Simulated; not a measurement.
Which functional gives which lattice for InSb?

Starting cell:

```yaml
crystal:
  lattice:
    - [2.98157, 0.00000, 0.00000]
    - [0.00000, 5.39023, 0.00000]
    - [0.00000, 0.00000, 3.12850]
  atoms:
    - { symbol: In, position: [0.00000, 0.00000, 0.12331] }
    - { symbol: Sb, position: [0.00000, 0.50000, 0.62669] }
```

Plane waves and PAW, scalar-relativistic (no spin–orbit coupling), 8×4×8 k-mesh. No spin polarisation. In the setting of the table the starting cell (space group Pmm2) has 2.982 × 5.390 × 3.128 Å. Each functional was followed to zero pressure with shape and atoms relaxed, then fitted over four more volumes within ±4 % of it.

(1) What cell, stiffness and gap does each give?

Answers

(1) 
```
   functional  V0 (Å³/atom)                     cell  B0 (GPa)  B′ from the pressures               gap on the mesh  cutoff (eV)
       r2SCAN         27.52  3.070 × 5.555 × 3.229 Å        49                      –  zero (metallic on this mesh)          500
  revPBE + D4         26.87  3.050 × 5.511 × 3.197 Å        51                      –  zero (metallic on this mesh)          420
BLYP + D3(BJ)         27.71  3.082 × 5.529 × 3.252 Å        46                      –  zero (metallic on this mesh)          420
         RPBE         29.47  3.161 × 5.642 × 3.307 Å        40                    5.0  zero (metallic on this mesh)          420
```

The volumes span 9.7 %, from revPBE + D4 to RPBE, and the stiffness falls as the cell grows. B′ is left blank where a third-order fit to these five points leaves it in doubt. Of 5 runs of this kind 1 is left out: 1 is in doubt (a loose fit, a gap or moment that comes and goes along the fit, no cell at zero pressure, a state that may not be the lowest or a known fault).

Points behind the fit for r2SCAN:

| V (Å³/atom) | E − Emin (meV/atom) | P (GPa) |
| --- | --- | --- |
| 26.431 | 7.62 | 2.34 |
| 26.982 | 1.78 | 1.10 |
| 27.532 | 0.00 | 0.00 |
| 28.083 | 1.72 | -0.91 |
| 28.634 | 6.05 | -1.62 |

Run times: 24 of the runs behind this (inputs of 2 atoms) took 4.2 to 19 s of wall time each (median 6.8 s), on 4 threads of Arm Neoverse V1. Among them: RPBE fixed-volume relaxation (6 runs), 4.6 to 7 s each; r2SCAN fixed-volume relaxation (6 runs), 9.2 to 19 s each. Launch command: `dft run input.yaml --threads 4 --pin off --max-ram 8192MiB --backend cpu --events-out ev --progress --plain --runs-dir out`. Each time covers all that its run computed. The hosts were shared with other jobs. The program was a development build.
